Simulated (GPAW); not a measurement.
Input of a GPAW 26.7.0 run:

Contents of run.py:

```python
from ase.dft.bandgap import bandgap
from ase.io import read, write
from ase.units import GPa
from gpaw import GPAW, PW

atoms = read('InAs.xyz')

calc = GPAW(mode=PW(600),
            xc='PBE',
            kpts={'size': (7, 7, 4), 'gamma': True},
            occupations={'name': 'methfessel-paxton', 'order': 0, 'width': 0.019000000000000003},
            nbands=31,
            convergence={'density': 1e-05, 'energy': 1e-05},
            maxiter=150,
            txt='gpaw.txt')
atoms.calc = calc
energy = atoms.get_potential_energy()
forces = atoms.get_forces()
stress = atoms.get_stress()
calc.write('gs.gpw')
write('result.traj', atoms)
print(f'Energy: {energy:.6f} eV')
print('Forces (eV/A):')
print(forces.round(4))
print('Stress (GPa):', (stress / GPa).round(3))
print('Fermi level:', round(calc.get_fermi_level(), 4), 'eV')
print(f'Gap: {bandgap(calc)[0]:.4f} eV, direct: {bandgap(calc, direct=True)[0]:.4f} eV')
```

The input InAs.xyz:

```xyz
4
Lattice="4.3113997005 0.0000000000 0.0000000000 -2.1556998503 3.7337816665 0.0000000000 0.0000000000 0.0000000000 7.0887855800" Properties=species:S:1:pos:R:3 pbc="T T T"
In    -0.0000000002      2.4891877778      0.0041691984
In     2.1556998504      1.2445938887      3.5485619884
As    -0.0000000002      2.4891877778      2.6576697869
As     2.1556998504      1.2445938887      6.2020625769
```

Potentials or basis: GPAW PAW data sets (gpaw-data 1.2.1), pw.

The run is started by

```sh
$ OMP_NUM_THREADS=1 python run.py
```

Q: Estimate the pressure.

A: 1.7 GPa.

Q: What does it give for the band gap on the k mesh?

A: None (metal or under the smearing width).

Forces in eV/Å, atoms in the order of the input:
```
In   0.000  0.000  0.010
In   0.000  0.000  0.010
As   0.000  0.000 -0.010
As   0.000  0.000 -0.010
```

Caveat: this crystal is a semiconductor, whose small gap the functional closes, so the metal is an error of the method.

Cost: the PBE single point behind this (4 atoms in its input) took 54 s (wall time) on one thread of Arm Neoverse V1. The host was shared with other jobs.
